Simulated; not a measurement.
## A run on SnAu that went wrong

The input below was meant for crystalline SnAu, with PBE, plane waves and PAW.

```yaml
crystal:
  lattice:
    - [4.3139984447, 0.0, 0.0]
    - [-2.1569992223, 3.736032245, 0.0]
    - [0.0, 0.0, 5.512]
  atoms:
    - { symbol: Sn, position: [0.0, 0.0, 0.5] }
    - { symbol: Sn, position: [0.6666666667, 0.3333333333, 0.75] }
    - { symbol: Au, position: [0.0, 0.0, 0.0] }
    - { symbol: Au, position: [0.3333333333, 0.6666666667, 0.25] }
basis:
  ecutwfc: 420
kpoints:
  mp_grid: { grid: [12, 12, 8] }
hamiltonian:
  xc: pbe
scf:
  occupations: { method: gaussian, width: 0.1 }
  max_iter: 98
output:
  forces: true
  stress: true
  eigenvalues: true
```

Command:

```bash
dft run input.yaml --threads 1 --pin off --max-ram 2560MiB --backend cpu --events-out ev --progress --plain --runs-dir out
```

Output, shortened (HF is the Harris–Foulkes energy, dr2 the density residual in eV):

```text
Pseudopotential: Sn, paw, valence charge 14, recommended cutoff 420 eV (normal)
Pseudopotential: Au, paw, valence charge 19, recommended cutoff 420 eV (normal)
Crystal: 4 atoms, lattice volume = 88.838 Å³
Basis set: ecut = 420 eV, 1753 PW (Γ), exchange–correlation on 60×60×80 points (8 copies of the dense FFT grid, shifted against one another)
Bands: 40, of which v1, the nominal top of the filled ones, is band 33 counted from 1 (32 counted from 0)
Symmetry: 6 space group operations
Space group: P3m1 (ITA 156), of the structure as read, at distance tolerance 4.5e-5 Å
k-points: 131 of 1152 (time reversal used)
Initial density: superposition of atomic densities, corrected by the library's trained network
SCF iter   1: HF=-38346.675033 eV  Δρ=2.25e-3  dr2=6.92e-3
SCF iter   2: HF=-38346.675919 eV  Δρ=1.41e-3  dr2=3.74e-3
SCF iter   3: HF=-38346.674909 eV  Δρ=3.22e-4  dr2=1.48e-4
SCF iter   4: HF=-38346.674895 eV  Δρ=7.81e-5  dr2=5.63e-6
SCF iter   5: HF=-38346.674909 eV  Δρ=2.10e-5  dr2=4.02e-7
SCF iter   6: F=-38346.674909 eV  HF=-38346.674909 eV  Δρ=4.69e-6  dr2=1.99e-8
SCF 1 converged in 6 iterations: F = -38346.674909 eV  dr2 = 1.99e-8
SCF converged after 6 iterations
Free energy (F): -38346.674909 eV
E sigma→0 (E₀):  -38346.671277 eV
Entropy (-TS):   -0.007264 eV (-1.816 meV/atom)
Fermi energy:    14.554177 eV
--- Forces (eV/Å), atoms counted from 1 ---
  atom   1  Sn    -0.00000000     0.00000000    -1.41938073
  atom   2  Sn     0.00000000    -0.00000000     1.28432477
  atom   3  Au     0.00000000    -0.00000000     0.10910319
  atom   4  Au     0.00000000    -0.00000000     0.02580240
--- Stress (GPa, compression-positive) ---
        8.692780       0.000000       0.000000
        0.000000       8.692780      -0.000000
        0.000000      -0.000000      10.005062
  P = ⅓ Tr σ = 9.1302 GPa (91.302 kbar)
```

Question: The run converged, but its numbers aren't those of the intended crystal and state. Why?

Answer: The fault is two atoms' positions swapped. Two unlike atoms sit on each other's sites. The cure is the atoms on their own sites.

Fix (which also takes the iteration limit of the reference run):

```diff
 crystal:
   atoms:
-    - { symbol: Sn, position: [0.0, 0.0, 0.5] }
+    - { symbol: Sn, position: [0.3333333333, 0.6666666667, 0.25] }
-    - { symbol: Au, position: [0.3333333333, 0.6666666667, 0.25] }
+    - { symbol: Au, position: [0.0, 0.0, 0.5] }
 scf:
-  max_iter: 98
```

The mended run converges, with a pressure of 6.63 GPa, no gap. The faulty run's energy lay 255 meV per atom higher.

The mended run took 18 s on 1 thread of Arm Neoverse V2, with other jobs on the host, peak memory 0.49 GiB.